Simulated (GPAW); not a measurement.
Runs of GPAW 26.7.0 on Cu. It takes space group Fm-3m (No. 225, cubic). Conventional cell: a = 3.615 Å, b = 3.615 Å, c = 3.615 Å, α = 90.00°, β = 90.00°, γ = 90.00°. Around Cu (site symmetry m-3m) lie 12 Cu at 2.56 Å. 

| task | level | potentials or basis | cell | smearing | band path | band points | eigensolver | optimizer | fmax | gap on the mesh (eV) | pressure (GPa) | V0 of scaled cells (Å³/atom) | relaxed volume (Å³/atom) | B0 (GPa) |
| --- | --- | --- | --- | --- | --- | --- | --- | --- | --- | --- | --- | --- | --- | --- |
| band structure | LDA | the program's PAW data sets (release 1.2.1) made for this functional, pw | as given | fermi-dirac 0.05 eV | GXWKGLUWLK,UX | 60 | - | - | - | - | -11.5 | - | - | - |
| relaxation of cell and atoms | BLYP | PAW data sets generated in the run's folder for this functional, pw | relaxed | fermi-dirac 0.05 eV | - | - | davidson | BFGS | 0.01 eV/Å | none | 0.0 | - | (c) | - |
| relaxation of cell and atoms | BLYP+D4 | PAW data sets generated in the run's folder for this functional, pw | relaxed | fermi-dirac 0.05 eV | - | - | davidson | BFGS | 0.05 eV/Å | none | 0.1 | - | (a) | - |
| equation of state | optB88-vdW | GPAW PAW data sets (gpaw-data 1.2.1), pw | as given | fermi-dirac 0.05 eV | - | - | - | - | - | - | - | (b) | - | 128 |
| band structure | M06-L | GPAW PAW data sets (gpaw-data 1.2.1), pw | as given | fermi-dirac 0.05 eV | GXWKGLUWLK,UX | 100 | - | - | - | - | -3.6 | - | - | - |
| equation of state | BLYP+D3(BJ) | PAW data sets generated in the run's folder for this functional, pw | as given | fermi-dirac 0.05 eV | - | - | davidson | - | - | - | - | 11.16 | - | 174 |
| single point | LDA | the program's PAW data sets (release 1.2.1) made for this functional, pw | as given | gaussian 0.02 eV | - | - | - | - | - | none | -11.5 | - | - | - |
| band structure | r2SCAN | GPAW PAW data sets (gpaw-data 1.2.1), pw | as given | fermi-dirac 0.05 eV | GXWKGLUWLK,UX | 80 | - | - | - | - | -3.3 | - | - | - |
| band structure | LDA | the program's PAW data sets (release 1.2.1) made for this functional, pw | as given | fermi-dirac 0.05 eV | GXWKGLUWLK,UX | 100 | - | - | - | - | -11.5 | - | - | - |
| band structure | revPBE | the program's PAW data sets (release 1.2.1) made for this functional, pw | as given | fermi-dirac 0.05 eV | GXWKGLUWLK,UX | 100 | - | - | - | - | 6.9 | - | - | - |
| band structure | BLYP | PAW data sets generated in the run's folder for this functional, pw | as given | fermi-dirac 0.05 eV | GXWKGLUWLK,UX | 60 | davidson | - | - | - | 10.1 | - | - | - |
| relaxation of cell and atoms | PBEsol | PAW data sets generated in the run's folder for this functional, pw | relaxed | fermi-dirac 0.05 eV | - | - | - | BFGS | 0.02 eV/Å | none | 0.1 | - | 11.44 | - |

Alike in all rows: no spin polarisation; k mesh 13 × 13 × 13; cutoff (eV) 600.

Fill in the values left out.

(a) 11.45; (b) 12.42; (c) 12.69.

Caveats: with this Cu data set, volumes or pressures lay over 1.5 % or 2 GPa off other programs in two to four cells of ten; the real-space grid changes only in steps as the cell moves (some runs); the PAW data sets were made with another functional, which shifts forces and pressure a little (some runs); pairwise dispersion overbinds metals, which lowers pressure and volume (some runs).

A gap of «none» marks a metal or a gap under the smearing width.

Runs at the PBE level aren't shown here.

Run times: 12 timed runs behind this needed 11 to 75 s of wall time each (median 33 s), on one thread of Arm Neoverse V1. Of these: LDA single point, 11 s; BLYP band structure, 17 s; PBEsol cell relaxation, 33 s; BLYP cell relaxation, 37 s; optB88-vdW equation of state, 52 s; M06-L band structure, 75 s. Each time covers all that its run computed. The hosts were shared with other jobs.
